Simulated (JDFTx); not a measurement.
# TiSe2 (P-3m1) in JDFTx: band structure with PBE

Aim: the band structure of TiSe2 with PBE.

The COD entry that gives the cell may itself be a prediction, so a difference from it is no test against experiment.

Program: JDFTx 1.7.0 (patched build). These are calculated values, not measurements. Logs are shortened: lines on timing, memory, paths and dates and some standing lists are left out, and cuts for length are marked. The log counts tension as positive stress, the text compression.

### 1 Starting point

The structure is trigonal, space group P-3m1 (No. 164). Conventional cell: a = 3.536 Å, b = 3.536 Å, c = 6.004 Å, α = 90.00°, β = 90.00°, γ = 120.00°. Around Se (site symmetry 3m) lie 3 Ti at 2.55 Å. Around Ti (site symmetry -3m) lie 6 Se at 2.55 Å.

### 2 Band structure, PBE

Input file bands.in:

```
lattice Hexagonal 6.6820715767 11.3459156523
coords-type Lattice
ion Se     0.6666666667     0.3333333333     0.7448000000 1
ion Se     0.3333333333     0.6666666667     0.2552000000 1
ion Ti     0.0000000000     0.0000000000     0.0000000000 1

ion-species pseudo/Se.upf
ion-species pseudo/Ti.upf
elec-cutoff 43 344
elec-ex-corr gga-PBE
elec-smearing Fermi 0.0018374661
elec-n-bands 30
electronic-minimize nIterations 30 energyDiffThreshold 1e-06
davidson-band-ratio 1.3
forces-output-coords Cartesian
include path.kpoints
symmetries none
fix-electron-density run.$VAR

dump-name bands.$VAR
dump End Ecomponents EigStats BandEigs Kpoints Forces
```

Input file path.kpoints:

```
kpoint +0.0000000000 +0.0000000000 +0.0000000000 0.020000000000
kpoint +0.0833333333 +0.0000000000 +0.0000000000 0.020000000000
kpoint +0.1666666667 +0.0000000000 +0.0000000000 0.020000000000
kpoint +0.2500000000 +0.0000000000 +0.0000000000 0.020000000000
kpoint +0.3333333333 +0.0000000000 +0.0000000000 0.020000000000
kpoint +0.4166666667 +0.0000000000 +0.0000000000 0.020000000000
kpoint +0.5000000000 +0.0000000000 +0.0000000000 0.020000000000
kpoint +0.4444444444 +0.1111111111 +0.0000000000 0.020000000000
kpoint +0.3888888889 +0.2222222222 +0.0000000000 0.020000000000
kpoint +0.3333333333 +0.3333333333 +0.0000000000 0.020000000000
kpoint +0.2916666667 +0.2916666667 +0.0000000000 0.020000000000
kpoint +0.2500000000 +0.2500000000 +0.0000000000 0.020000000000
kpoint +0.2083333333 +0.2083333333 +0.0000000000 0.020000000000
kpoint +0.1666666667 +0.1666666667 +0.0000000000 0.020000000000
kpoint +0.1250000000 +0.1250000000 +0.0000000000 0.020000000000
kpoint +0.0833333333 +0.0833333333 +0.0000000000 0.020000000000
kpoint +0.0416666667 +0.0416666667 +0.0000000000 0.020000000000
kpoint +0.0000000000 +0.0000000000 +0.0000000000 0.020000000000
kpoint +0.0000000000 +0.0000000000 +0.1666666667 0.020000000000
kpoint +0.0000000000 +0.0000000000 +0.3333333333 0.020000000000
kpoint +0.0000000000 +0.0000000000 +0.5000000000 0.020000000000
kpoint +0.0714285714 +0.0000000000 +0.5000000000 0.020000000000
kpoint +0.1428571429 +0.0000000000 +0.5000000000 0.020000000000
kpoint +0.2142857143 +0.0000000000 +0.5000000000 0.020000000000
kpoint +0.2857142857 +0.0000000000 +0.5000000000 0.020000000000
kpoint +0.3571428571 +0.0000000000 +0.5000000000 0.020000000000
kpoint +0.4285714286 +0.0000000000 +0.5000000000 0.020000000000
kpoint +0.5000000000 +0.0000000000 +0.5000000000 0.020000000000
kpoint +0.4583333333 +0.0833333333 +0.5000000000 0.020000000000
kpoint +0.4166666667 +0.1666666667 +0.5000000000 0.020000000000
kpoint +0.3750000000 +0.2500000000 +0.5000000000 0.020000000000
kpoint +0.3333333333 +0.3333333333 +0.5000000000 0.020000000000
kpoint +0.2962962963 +0.2962962963 +0.5000000000 0.020000000000
kpoint +0.2592592593 +0.2592592593 +0.5000000000 0.020000000000
kpoint +0.2222222222 +0.2222222222 +0.5000000000 0.020000000000
kpoint +0.1851851852 +0.1851851852 +0.5000000000 0.020000000000
kpoint +0.1481481481 +0.1481481481 +0.5000000000 0.020000000000
kpoint +0.1111111111 +0.1111111111 +0.5000000000 0.020000000000
kpoint +0.0740740741 +0.0740740741 +0.5000000000 0.020000000000
kpoint +0.0370370370 +0.0370370370 +0.5000000000 0.020000000000
kpoint +0.0000000000 +0.0000000000 +0.5000000000 0.020000000000
kpoint +0.5000000000 +0.0000000000 +0.5000000000 0.020000000000
kpoint +0.5000000000 +0.0000000000 +0.3750000000 0.020000000000
kpoint +0.5000000000 +0.0000000000 +0.2500000000 0.020000000000
kpoint +0.5000000000 +0.0000000000 +0.1250000000 0.020000000000
kpoint +0.5000000000 +0.0000000000 +0.0000000000 0.020000000000
kpoint +0.3333333333 +0.3333333333 +0.0000000000 0.020000000000
kpoint +0.3333333333 +0.3333333333 +0.1666666667 0.020000000000
kpoint +0.3333333333 +0.3333333333 +0.3333333333 0.020000000000
kpoint +0.3333333333 +0.3333333333 +0.5000000000 0.020000000000
```

Potentials or basis: PseudoDojo-SR-PBE-0.5-standard.

On the command line:

```
$ jdftx -c 1 -i bands.in -o bands.out
```

Output:

```text
*************** JDFTx 1.7.0 (patched build) ***************

Input parsed successfully to the following command list (including defaults):
[... the input with its defaults ...]

---------- Initializing the Grid ----------
R =
[      6.68207     -3.34104            0  ]
[            0      5.78684            0  ]
[            0            0      11.3459  ]
unit cell volume = 438.725
G =
[   0.940305   0.542885         -0  ]
[          0    1.08577          0  ]
[          0         -0   0.553784  ]
Minimum fftbox size, Smin = [  56  56  96  ]
Chosen fftbox size, S = [  56  56  96  ]

---------- Initializing tighter grid for wavefunction operations ----------
R =
[      6.68207     -3.34104            0  ]
[            0      5.78684            0  ]
[            0            0      11.3459  ]
unit cell volume = 438.725
G =
[   0.940305   0.542885         -0  ]
[          0    1.08577          0  ]
[          0         -0   0.553784  ]
Minimum fftbox size, Smin = [  40  40  68  ]
Chosen fftbox size, S = [  40  40  70  ]

---------- Exchange Correlation functional ----------
Initalized PBE GGA exchange.
Initalized PBE GGA correlation.

---------- Setting up pseudopotentials ----------
Width of ionic core gaussian charges (only for fluid interactions / plotting) set to 0

Reading pseudopotential file 'pseudo/Se.upf':
  'Se' pseudopotential, 'PBE' functional
  Generated using ONCVPSP code by D. R. Hamann
  16 valence electrons, 3 orbitals, 6 projectors, 1001 radial grid points, with lMax = 2
    3D    l: 2   occupation: 10.0   eigenvalue: -1.952304
    4S    l: 0   occupation:  2.0   eigenvalue: -0.635300
    4P    l: 1   occupation:  4.0   eigenvalue: -0.239292
  Core radius for overlap checks: 1.83 bohrs.

Reading pseudopotential file 'pseudo/Ti.upf':
  'Ti' pseudopotential, 'PBE' functional
  Generated using ONCVPSP code by D. R. Hamann
  12 valence electrons, 4 orbitals, 6 projectors, 1001 radial grid points, with lMax = 2
    3S    l: 0   occupation:  2.0   eigenvalue: -2.301740
    3P    l: 1   occupation:  6.0   eigenvalue: -1.428110
    3D    l: 2   occupation:  2.0   eigenvalue: -0.156511
    4S    l: 0   occupation:  2.0   eigenvalue: -0.164159
  Core radius for overlap checks: 1.61 bohrs.

Initialized 2 species with 3 total atoms.

Folded 50 k-points by 1x1x1 to 50 k-points.

---------- Setting up k-points, bands, fillings ----------
No reducable k-points.
Computing the number of bands and number of electrons
Calculating initial fillings.
nElectrons:  44.000000   nBands: 30   nStates: 50

----- Setting up reduced wavefunction bases (one per k-point) -----
average nbasis = 5904.380 , ideal nbasis = 5908.661

---------- Setting up ewald sum ----------
Optimum gaussian width for ewald sums = 2.524182 bohr.
Real space sum over 1521 unit cells with max indices [  6  6  4  ]
Reciprocal space sum over 2057 terms with max indices [  5  5  8  ]

---------- Allocating electronic variables ----------
Reading n from file 'run.n' ... done
Initializing wave functions:  linear combination of atomic orbitals
Note: number of bands (30) exceeds available atomic orbitals (28)

----------- Band structure minimization -------------
Minimization will be done independently for each quantum number.

---- Minimization of quantum number:     0  [ +0.0000000 +0.0000000 +0.0000000 ]  0.040000000 ----
BandDavidson: Iter:   0  Eband: -0.468138384954468
BandDavidson: Iter:   1  Eband: -0.488764593904347  dEband: -2.062621e-02
BandDavidson: Iter:   2  Eband: -0.492000484061788  dEband: -3.235890e-03
BandDavidson: Iter:   3  Eband: -0.493224751968614  dEband: -1.224268e-03
[... 769 lines of inner loops ...]
BandDavidson: Iter:   9  Eband: -0.502381512152768  dEband: -1.651249e-06
BandDavidson: Iter:  10  Eband: -0.502382328080452  dEband: -8.159277e-07
BandDavidson: Converged (dEband<1.000000e-06)
	FillingsUpdate:  mu: +0.378606570  nElectrons: 44.000000
WARNING: these k-points are no uniform mesh, so that mu and the fillings of partly filled bands are only those of these points: take mu from the calculation that made the density or potential.

Dumping 'bands.eigStats' ...
	eMin: -1.745945 at state 19 ( [ +0.000000 +0.000000 +0.333333 ] spin 0 )
	HOMO: +0.378407 at state 4 ( [ +0.333333 +0.000000 +0.000000 ] spin 0 )
	mu  : +0.378607
	LUMO: +0.379666 at state 20 ( [ +0.000000 +0.000000 +0.500000 ] spin 0 )
	eMax: +0.716508 at state 17 ( [ +0.000000 +0.000000 +0.000000 ] spin 0 )
	HOMO-LUMO gap: +0.001260
	Optical gap  : +0.010366 at state 0 ( [ +0.000000 +0.000000 +0.000000 ] spin 0 )
Done!
[note: mu, HOMO and LUMO in a band run belong to the points of the path alone and aren't those of the crystal]
```

Run time: 96 s. Hardware: 1 thread of Arm Neoverse V1, shared host; peak memory 0.22 GiB.

Results:

| Property | Result |
| --- | --- |
| Band gap along the path | none (metal or under the smearing width) |

Levels at the corners of the path, in eV from the Fermi level:
| point | band 19 | band 20 | band 21 | band 22 | band 23 | band 24 | band 25 | band 26 |
| --- | --- | --- | --- | --- | --- | --- | --- | --- |
| Γ | -2.33 | 0.16 | 0.44 | 0.44 | 0.45 | 0.45 | 0.64 | 3.30 |
| M | -2.77 | -2.72 | -2.30 | -1.41 | 0.09 | 1.35 | 1.73 | 3.20 |
| K | -3.97 | -2.59 | -2.59 | -2.41 | 1.09 | 1.62 | 1.62 | 2.57 |
| Γ | -2.33 | 0.16 | 0.44 | 0.44 | 0.45 | 0.45 | 0.64 | 3.30 |
| A | -2.28 | -2.28 | 0.23 | 0.23 | 0.44 | 0.44 | 1.22 | 3.63 |
| L | -2.72 | -2.52 | -1.23 | -1.02 | -0.17 | 1.34 | 1.70 | 3.09 |
| H | -3.83 | -3.15 | -2.09 | -2.09 | 1.10 | 1.25 | 1.25 | 3.40 |
| A | -2.28 | -2.28 | 0.23 | 0.23 | 0.44 | 0.44 | 1.22 | 3.63 |
| L | -2.72 | -2.52 | -1.23 | -1.02 | -0.17 | 1.34 | 1.70 | 3.09 |
| M | -2.77 | -2.72 | -2.30 | -1.41 | 0.09 | 1.35 | 1.73 | 3.20 |
| K | -3.97 | -2.59 | -2.59 | -2.41 | 1.09 | 1.62 | 1.62 | 2.57 |
| H | -3.83 | -3.15 | -2.09 | -2.09 | 1.10 | 1.25 | 1.25 | 3.40 |
